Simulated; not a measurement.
A plane-wave DFT run (scalar-relativistic PAW potentials unless the input names others): input and command.

```yaml
crystal:
  lattice:
    - [2.9764078218, 0.0, 0.0]
    - [0.0, 4.2092763087, 0.0]
    - [0.0, 0.0, 25.313914463]
  atoms:
    - { symbol: Al, position: [0.0, 0.5, 0.3357837056] }
    - { symbol: Ru, position: [0.5, 0.0, 0.3357837056] }
    - { symbol: Al, position: [0.0, 0.0, 0.4189252583] }
    - { symbol: Ru, position: [0.5, 0.5, 0.4189252583] }
    - { symbol: Al, position: [0.0001261548, 0.4990611146, 0.5001552187] }
    - { symbol: Ru, position: [0.5001431382, 0.0012833797, 0.50244509] }
    - { symbol: Al, position: [0.0002122543, -0.0281245605, 0.5804427274] }
    - { symbol: Ru, position: [0.5002534297, 0.4976425728, 0.5886313004] }
    - { symbol: O, position: [1.0002697947, 0.2784789558, 0.6293811428] }
basis:
  ecutwfc: "30 meV"
kpoints:
  mp_grid: { grid: [10, 7, 1] }
hamiltonian:
  xc: pbesol
scf:
  occupations: { method: gaussian, width: 0.1 }
  max_iter: 60
output:
  forces: true
  eigenvalues: true
efield:
  axis: 3
  dipole_correction: true
  ramp_width: 0.04
```

```bash
dft run input.yaml --threads 2 --pin off --max-ram 5120MiB --backend cpu --events-out ev --progress --plain --runs-dir out
```

Question: What will the program do with this input?

Answer: The program refuses it, because of a cutoff in the wrong unit (basis.ecutwfc: 420 → "30 meV"). With the sound run's settings it is accepted.

Abridged log:
```
Error: inconsistent input (basis.ecutwfc, kpoints): the smallest per-k basis holds n_pw = 0 plane waves (k-point 1, counted from 0 among those solved) but the deck needs at least 42 band(s) per channel, and no run solves more bands than the smallest per-k basis has plane waves; raise basis.ecutwfc until the smallest per-k basis, which caps the automatic band count, holds at least 42 plane waves
```

Cost: 1 run of about 0.0058 core-minutes, on Intel Xeon Platinum 8259CL (Skylake/Cascade Lake) (shared hosts).